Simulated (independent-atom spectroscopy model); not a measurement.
## LaGeAu: microprobe k-ratios

Material: LaGeAu, density 9.647 g/cm³ (from a cell in the Crystallography Open Database). Simulated microprobe data: single-scattering Monte Carlo (8000 tracks, Dirac elastic cross sections, Joy-Luo stopping), k-ratios against notional pure-element standards, absorption on the way out, no fluorescence or Coster-Kronig feeding. H to Be give no line.

Beam 15 keV at normal incidence, take-off angle 40°.

```tsv
line	mass share (%)	k-ratio	k / mass fraction	escaping fraction	mean depth (nm)
La Lα	34.0	0.321	0.94	0.88	160
Ge Lα	17.8	0.106	0.60	0.38	200
Au Mα	48.2	0.393	0.81	0.67	190
```

Run: 0.61 s of CPU time on 1 thread of Intel(R) Xeon(R) Processor @ 2.60GHz (shared host), peak memory 0.87 GiB. The time includes the standards where they had not yet been cached.
